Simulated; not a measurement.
LaSi3Ir:

```
Ir La Si
1.0
    -2.13900    2.13900    4.91500
     2.13900   -2.13900    4.91500
     2.13900    2.13900   -4.91500
Ir La Si
1 1 3
Direct
  0.65530 0.65530 0.00000
  0.00000 0.00000 0.00000
  0.41120 0.41120 0.00000
  0.26150 0.76150 0.50000
  0.76150 0.26150 0.50000
```

Base run:

| Quantity | Value |
| --- | --- |
| Program | unnamed code |
| Functional | PBE |
| Potentials or basis | built-in PAW |
| Cutoff | 420 eV (not typed: the program's choice for these potentials) |
| k mesh | 7 × 7 × 7 |
| Occupations | fermi-dirac, width 0.05 eV |
| Spin | no spin polarisation |
| Hubbard terms | Ir d U = 8 eV, La f U = 8 eV |

Its results: band gap on the k mesh none (metal or under the smearing width); pressure 3.4 GPa; largest force 0.154 eV/Å.

Q: The run is repeated on the same cell with these changes: hubbard terms from Ir d U = 8 eV, La f U = 8 eV to Ir d U = 4 eV, La f U = 4 eV. What comes out?

A: Band gap on the k mesh none (metal or under the smearing width); pressure 2.9 GPa; largest force 0.241 eV/Å.

Caveats: the magnetic or orbital state may not be the lowest; U without spin polarisation on a metal has little footing; the U is typed as a test and isn't derived for this compound; the density of states is complete only up to the lowest level of the last band computed.

Time and hardware: two timed runs behind this (inputs of 5 atoms) took 17 s of wall time each, on 2 threads of Arm Neoverse V2. Launch command: `dft run input.yaml --threads 2 --pin off --max-ram 5632MiB --backend cpu --events-out ev --progress --plain --runs-dir out`. The hosts were shared with other jobs. The program was a development build.
